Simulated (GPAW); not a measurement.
Here is a GPAW 26.7.0 calculation.

run.py

```python
from ase.calculators.mixing import SumCalculator
from ase.eos import EquationOfState
from ase.io import Trajectory, read
from ase.units import GPa
from dftd3.ase import DFTD3
from gpaw import GPAW, PW, setup_paths

setup_paths.insert(0, '.')

atoms = read('MnSe.xyz')
atoms.set_initial_magnetic_moments([0.0, 4.0])

traj = Trajectory('eos.traj', 'w')
volumes, energies = [], []
for x in [0.94, 0.96, 0.98, 1.0, 1.02, 1.04, 1.06]:
    a = atoms.copy()
    a.set_cell(atoms.cell * x**(1 / 3), scale_atoms=True)
    calc = GPAW(mode=PW(600),
                xc='PBEsol',
                kpts={'size': (7, 7, 7), 'gamma': True},
                occupations={'name': 'fermi-dirac', 'width': 0.05},
                nbands=21,
                convergence={'density': 1e-05, 'energy': 1e-05},
                maxiter=150,
                txt=f'eos-{x:.2f}.txt')
    a.calc = SumCalculator([calc, DFTD3(method='pbesol', damping='d3zero')])
    energies.append(a.get_potential_energy())
    volumes.append(a.get_volume())
    p = -a.get_stress()[:3].mean() / GPa
    calc.write(f'eos-{x:.2f}.gpw')
    traj.write(a)
    print(f'{x:.2f} {volumes[-1]:10.4f} A^3 {energies[-1]:14.6f} eV {p:9.3f} GPa', flush=True)

v0, e0, B = EquationOfState(volumes, energies, eos='birchmurnaghan').fit()
print(f'V0 = {v0:.4f} A^3, E0 = {e0:.6f} eV, B0 = {B / GPa:.2f} GPa')
```

MnSe.xyz

```xyz
2
Lattice="0.0000000000 2.7342916492 2.7342916492 2.7342916492 0.0000000000 2.7342916492 2.7342916492 2.7342916492 0.0000000000" Properties=species:S:1:pos:R:3 pbc="T T T"
Se     2.7342916492      2.7342916492      2.7342916492
Mn     0.0000000000      0.0000000000      0.0000000000
```

Potentials or basis: PAW data sets generated in the run's folder for this functional, pw.

Launch:

```bash
$ gpaw-setup -f PBEsol Mn Se
$ OMP_NUM_THREADS=1 python run.py
```

Problem. Estimate the bulk modulus.

Solution. 64 GPa (rough).

Problem. Predict the equilibrium volume.

Solution. 17.80 Å³/atom (rough: see the caveat).

Energy against volume, from the lowest point:
```csv
volume (Å³/atom),energy (meV/atom)
19.216,0.00
19.625,12.77
20.034,28.22
20.443,46.08
20.851,66.24
21.260,88.50
21.669,112.65
```

Caveat: the fit is doubtful: noisy points or a state that changes with volume; the minimum lies near or beyond the end of the volumes run.

Cost: a run of the PBEsol+D3 equation of state behind this (2 atoms in its input) took 3.4 min of wall time on one thread of Arm Neoverse V1. The host was shared with other jobs.
